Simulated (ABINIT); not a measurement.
Runs of ABINIT 10.8.3 (patched build) on BiBrO. Symmetry: P4/nmm, No. 129, tetragonal system. The conventional cell has a = 3.916 Å, b = 3.916 Å, c = 8.077 Å, α = 90.00°, β = 90.00°, γ = 90.00°. Bi (site symmetry 4mm) has 4 O at 2.32 Å as nearest neighbours. Br (site symmetry 4mm) is surrounded by 4 Bi at 3.18 Å and 4 O at 3.42 Å. O (site symmetry -4m2) has 4 Bi at 2.32 Å as nearest neighbours. 

| level | potentials or basis | k mesh | mesh quality | gap on the mesh (eV) | pressure (GPa) | largest force (eV/Å) |
| --- | --- | --- | --- | --- | --- | --- |
| LDA | JTH PAW LDA v2.0 | 3 × 3 × 2 | coarse | 2.09 | - | 0.22 |
| PBEsol | JTH PAW PBE v2.0 | 6 × 6 × 3 | not flagged | 2.15 | -0.1 | (a) |
| PBEsol | JTH PAW PBE v2.0 | 3 × 3 × 2 | coarse | 2.12 | -0.1 | 0.21 |
| LDA | JTH PAW LDA v2.0 | 4 × 4 × 2 | not flagged | 2.15 | - | (b) |
| LDA | JTH PAW LDA v2.0 | 6 × 6 × 3 | not flagged | 2.12 | - | 0.20 |

Alike in all rows: task single point; no spin polarisation; cell as given; cutoff (eV) 626; smearing fermi-dirac 0.05 eV.

Q: Estimate the missing entries.

A: (a) 0.17; (b) 0.19.

Caveats: some runs use coarse meshes; spin-orbit coupling is left out, which as a rule narrows the gap of such compounds by several tenths of an eV; an odd mesh through Γ misses points on the zone boundary, where band edges often lie (some runs); the PAW data sets were made with another functional, which shifts forces and pressure a little (some runs).

A k mesh can miss the band edges, and the runs leave out spin-orbit coupling on Bi, Br.

Runs at the PBE level aren't shown here.

Wall-clock times with 6 atoms in the input: LDA single point (3 runs), 52 s to 2.9 min each; PBEsol single point (2 runs), 83 s to 3.7 min each. They ran on one thread of Arm Neoverse V1. Launch command: `abinit run.abi > log 2>&1`. This isn't a like-for-like benchmark. The hosts were shared with other jobs.
